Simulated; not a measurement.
The system is LaNiC2.

```
CELL_PARAMETERS angstrom
3.99680 0.00000 0.00000
0.00000 2.26940 3.05973
0.00000 -2.26940 3.05973
ATOMIC_POSITIONS crystal
La 0.00000 0.00054 0.00054
Ni 0.50000 0.61158 0.61158
C 0.50000 0.15180 0.45108
C 0.50000 0.45108 0.15180
```

The cell is a database's computed one.

Base run:

| Item | Value |
| --- | --- |
| Program | unnamed code |
| Functional | PBEsol |
| Potentials or basis | all-electron LAPW, scalar-relativistic |
| Cutoff | 525 eV |
| Density cutoff | 2100 eV |
| Basis error allowed | 0.002 eV/atom |
| k mesh | 7 × 7 × 7 |
| Occupations | fermi-dirac, width 0.05 eV |
| Spin | collinear spin, ferromagnetic start |
| Starting moments | [0.0, 1.0, 0.0, 0.0] μB |

Its results: pressure -3.7 GPa; net moment 0.00 μB per cell; largest force 0.243 eV/Å.

Question: The run is repeated on the same cell with these changes: functional from PBEsol to LDA. What comes out?

Answer: Pressure -7.5 GPa; net moment 0.00 μB per cell; largest force 0.052 eV/Å.

LDA binds more tightly than PBEsol, so the same cell stands under less pressure.

Not every run made on this cell is shown here.

Wall times with 4 atoms in the input: LDA band structure, 5.5 min; PBEsol band structure, 6.5 min. They ran on 4 threads of AMD EPYC (Zen 3). Each time covers all that its run computed. The hosts were shared, so the times are rough. The program was a development build.
